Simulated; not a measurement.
## AlH₃O₃, one structure, two calculations

Cell: a Materials Project structure (computed, not necessarily an observed phase), taken as it stands.

Space group P-1 (No. 2); a = 5.0396, b = 5.0941, c = 5.3596 Å, α = 105.96°, β = 98.89°, γ = 119.00°.

| site | Wyckoff | site symmetry | x | y | z |
| --- | --- | --- | --- | --- | --- |
| Al | 2i | 1 | 0.1715 | 0.3340 | 0.0022 |
| H3 | 2i | 1 | 0.5860 | 0.9139 | 0.7978 |
| H4 | 2i | 1 | 0.0891 | 0.6309 | 0.4068 |
| H7 | 2i | 1 | 0.6627 | 0.7820 | 0.4141 |
| O9 | 2i | 1 | 0.2261 | 0.0965 | 0.2102 |
| O10 | 2i | 1 | 0.0418 | 0.5243 | 0.7841 |
| O12 | 2i | 1 | 0.4151 | 0.2666 | 0.7844 |

One atom of each set is listed.

First run. Computed with an electronic-structure code: DFT, PBE, plane waves and PAW, scalar-relativistic, 420 eV cutoff, Γ-centred 6×6×5 k-points, Fermi–Dirac smearing 0.02 eV.

```
site  V_zz (10²¹ V/m²)     η
  Al             -0.44  0.53
  H3              3.82  0.00
  H4              4.08  0.03
  H7              3.29  0.05
  O9             11.14  0.29
 O10             12.30  0.41
 O12             10.52  0.52
```

Second run. The same atoms and settings, except that the functional is r2SCAN and the cutoff is 500 eV.

Problem. Given the first result, estimate the second.

Solution. 

| site | V_zz | η | change of V_zz |
| --- | --- | --- | --- |
| Al | -0.44 | 0.50 | 0.00 |
| H3 | 3.74 | 0.00 | -0.08 |
| H4 | 4.00 | 0.03 | -0.08 |
| H7 | 3.20 | 0.05 | -0.09 |
| O9 | 11.64 | 0.29 | +0.50 |
| O10 | 12.78 | 0.40 | +0.48 |
| O12 | 10.91 | 0.50 | +0.39 |

The largest change of V_zz is on O9, from 11.14 to 11.64. In per cent, |V_zz| changes by -3 to -2 on H, +4 on O (all sites that start above 0.5).

For the second run: At this cell the r2SCAN pressure is -5 GPa, so with r2SCAN the cell would shrink if it were relaxed. The entry's cell may itself be off. The largest force is 0.5 eV/Å, so the atoms aren't at the calculated equilibrium and relaxing them would move these values. With these PAW files V_zz is typically within 2 to 3 % of all-electron values, but misses above 10 % occur on Al.

Time and hardware: of two timed runs behind this (inputs of 14 atoms), the shorter took 30 s of wall time and the longer 63 s, on one thread of Arm Neoverse V1. Launch command: `dft run input.yaml --threads 1 --pin off --max-ram 2560MiB --backend cpu --events-out ev --progress --plain --runs-dir out`. The hosts were shared, so the times are rough. The program was a development build.
